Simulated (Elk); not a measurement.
# Bands of Hg

```yaml
crystal:
  lattice:
    - [2.28515, 1.31933, 1.74223]
    - [-2.28515, 1.31933, 1.74223]
    - [0.00000, -2.63867, 1.74223]
  atoms:
    - { symbol: Hg, position: [0.00000, 0.00000, 0.00000] }
```

The cell is the one relaxed in the Materials Project (mp-982872), not relaxed further here; entries there can be hypothetical.

No spin–orbit coupling, which matters for the heavy atoms here.

Computed with DFT, PBE, all-electron APW+lo, Dirac cores, scalar-relativistic bands in Elk 11.2.3 with local patches.

Sampling and basis: a Γ-centred 10×10×10 k mesh, Fermi–Dirac smearing of 0.0272 eV, R·Kmax = 8 on the mean sphere radius, lmax = 10, no spin polarisation; no run of a second program bears this one out, and levels, gaps and moments can depend on Elk's basis and start.

Points in fractions of the reciprocal vectors of this cell: Γ (0, 0, 0), L (0.5, 0, 0), T (0.5, -0.5, 0.5), P0 (0.457, -0.543, 0.457), P2 (0.457, 0.457, 0.457), F (0.5, -0.5, 0). The path joins them by straight lines in the order Γ–L–T–P0–P2–Γ–F; legs that retrace an earlier one aren't tabulated. Energies are in eV from the Fermi level.

List the levels at P2 between -8 and 6 eV.

-6.96 (×2), -6.88, -5.41 (×2), 2.43, 4.11 (×2), 5.35.

List the levels at F between -8 and 6 eV.

-7.14, -7.01, -6.24, -6.21, -5.38, -0.08, 1.34, 1.97.

List the levels at P0 between -8 and 6 eV.

-6.96 (×2), -6.88, -5.41 (×2), 2.43, 4.11 (×2), 5.35.

What is the band gap?

none: bands cross the Fermi level, a metal.

The Elk run behind this took 43 s of wall time on one thread (processor not recorded).
